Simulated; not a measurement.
AlN: checking dH/dP = V

These are results of an electronic-structure code, DFT PBE, scalar-relativistic, plane waves, PAW, not measurements. Settings: 420 eV cutoff, 12×12×6 k-mesh, Gaussian smearing of 0.02 eV, no spin polarisation.

The relaxed crystal:

```
CELL_PARAMETERS angstrom
3.13021 0.00000 0.00000
-1.56510 2.71084 0.00000
0.00000 0.00000 5.01804
ATOMIC_POSITIONS crystal
Al 0.66667 0.33333 0.49923
Al 0.33333 0.66667 0.99923
N 0.66667 0.33333 0.88077
N 0.33333 0.66667 0.38077
```

Cell and atoms were relaxed at each target pressure within the start's symmetry (P6_3mc), at zero temperature; other phases can be more stable under pressure. H = E + PV with P the target; E is the free energy at the smearing used, whose derivative the pressure is, per atom and counted from zero pressure.

| P (GPa) | V (Å³/atom) | E − E0 (meV) | H − H0 (meV) |
| --- | --- | --- | --- |
| 0 | 10.645 | 0.0 | 0.0 |
| 3 | 10.485 | 1.5 | 197.8 |
| 8 | 10.243 | 9.8 | 521.2 |
| 15 | 9.943 | 31.1 | 962.0 |
| 30 | 9.413 | 104.6 | 1867.1 |
| 60 | 8.621 | 322.9 | 3551.4 |

Q: Thermodynamics gives dH/dP = V along a relaxed path. Integrate V over P by the trapezoid rule and compare with the computed enthalpies.

A: With 1 eV/Å³ = 160.22 GPa, each step adds the mean volume times ΔP / 160.22:
| P (GPa) | ∫V dP (meV) | H − H0 (meV) | difference (meV) |
| --- | --- | --- | --- |
| 3 | 197.8 | 197.8 | 0.0 |
| 8 | 521.3 | 521.2 | 0.1 |
| 15 | 962.2 | 962.0 | 0.2 |
| 30 | 1868.3 | 1867.1 | 1.2 |
| 60 | 3556.7 | 3551.4 | 5.3 |

V(P) curves upward, so the trapezoid rule runs high; integrating a smooth curve through the same points puts that excess at about 5.4 meV at 60 GPa, against the 5.3 meV found.

Q: At 60 GPa, how much of the enthalpy change is stored energy and how much is the PV term?

A: E rises by 323 meV/atom and PV is 60 × 8.621 / 160.22 = 3228 meV/atom, so PV makes 91 % of ΔH. So between rival structures at high pressure a small difference in volume can outweigh the difference in energy: 1 % of this volume is worth 32.3 meV/atom at this pressure.

Q: What bulk modulus do the lowest pressures give, and how is the compression shared among the axes?

A: From the pressures that the runs reached, -3.04 GPa (10.820 Å³) and 3.00 GPa (10.485 Å³), B = −ΔP/Δln V = 6.04 / 0.0314 = 192 GPa, a mean over that range. The linear compressibilities −Δln(length)/ΔP are 1.63 along a, 1.63 along b, 1.95 along c (in TPa⁻¹). With fixed angles they add up to 1/B: 5.20 against 5.20. Softest: c, at 37 % of the volume change per axis.

Q: The gap is 3.899 eV at -3.04 GPa and 4.159 eV at 3.00 GPa. What pressure coefficient and volume deformation potential follow?

A: dE_g/dP = 43.0 meV/GPa, and a_V = dE_g/d ln V = −B dE_g/dP = -8.27 eV. A gap that opens under pressure, with a_V of several eV below zero, is what an s-like antibonding conduction edge gives, since compression pushes it up. If the edges move to other points of the zone within the range, this is a mean of two slopes. Gaps are Kohn–Sham gaps over the whole zone.

Timing: 14 of the runs behind this (inputs of 4 atoms) took 3.5 to 33 s of wall time each (median 7.7 s), on 1 to 4 threads of Arm Neoverse V1 or Intel Xeon Platinum 8488C (Sapphire Rapids). Of these: PBE cell relaxation, 4.9 s on 4 threads. Launch command of the longest: `dft run input.yaml --threads 1 --pin off --max-ram 2560MiB --backend cpu --events-out ev --progress --plain --runs-dir out`. The hosts were shared, so the times are rough. The program was a development build.
